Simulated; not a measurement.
**InP (F-43m): seeking the equilibrium cell**

Aim: the volume at which the pressure of InP (F-43m) vanishes.

The COD entry's cell or inner coordinates are ideal or old and differ from later refinements, so a difference from it is no clean test against experiment.

Method: DFT PBEsol, scalar-relativistic, plane waves, PAW.

## (1) Starting point

The structure is cubic, space group F-43m (No. 216). Conventional cell: a = 5.861 Å, b = 5.861 Å, c = 5.861 Å, α = 90.00°, β = 90.00°, γ = 90.00°. In (site symmetry -43m) is surrounded by 4 P at 2.54 Å. P (site symmetry -43m) is surrounded by 4 In at 2.54 Å.

Structure file:

```
CELL_PARAMETERS angstrom
0.00000 2.93050 2.93050
2.93050 0.00000 2.93050
2.93050 2.93050 0.00000
ATOMIC_POSITIONS crystal
In 0.00000 0.00000 0.00000
P 0.25000 0.25000 0.25000
```

## (2) First run, at the start cell

File input.yaml:

```yaml
crystal:
  lattice:
    - [0.0, 2.9305, 2.9305]
    - [2.9305, 0.0, 2.9305]
    - [2.9305, 2.9305, 0.0]
  atoms:
    - { symbol: In, position: [0.0, 0.0, 0.0] }
    - { symbol: P, position: [0.25, 0.25, 0.25] }
basis:
  ecutwfc: 420
  ecutrho_ratio: 4
kpoints:
  mp_grid: { grid: [14, 14, 14] }
hamiltonian:
  xc: pbesol
scf:
  occupations: { method: gaussian, width: 0.05 }
output:
  forces: true
  stress: true
  eigenvalues: true
```

The run is started by

```bash
> dft run input.yaml --threads 1 --pin off --max-ram 2560MiB --backend cpu --events-out ev --progress --plain --runs-dir out
```

The runs that follow: A new volume, run 2; Next volume, run 3.

Q: Predict the outcome of this session. Wanted: volume; pressure; conventional cell; gap on the mesh.

**Answer**, as computed:

| quantity | value |
| --- | --- |
| volume | 25.393 Å³/atom |
| pressure | 0.00 GPa |
| conventional cell | a = 5.879 Å, b = 5.879 Å, c = 5.879 Å, α = 90.00°, β = 90.00°, γ = 90.00° |
| gap on the mesh | 0.57 eV |

What this shows: The volume went from 25.17 to 25.39 Å³/atom (+0.9 %), where 0.00 GPa is left. A measured lattice constant a of InP is 5.86875 Å (291.15 K; a printed reference work, data compilation); the calculated 5.879 Å misses it by +0.2 %. The calculation has no thermal expansion or zero-point motion.

The gaps are Kohn-Sham values of a semilocal functional, not quasiparticle or optical gaps. Such gaps usually fall short of the measured ones.

**Sources of the measured values.**

A printed reference work, data compilation reports, for a bulk crystal of InP at 291.15 K: lattice constant a 5.86875 Å.

Time and hardware: 3 timed runs behind this (PBEsol single point; inputs of 2 atoms) took 5.8 to 7.1 s of wall time each, on one thread of Intel Xeon at 2.7 GHz. The hosts were shared, so the times are rough. The program was a development build.
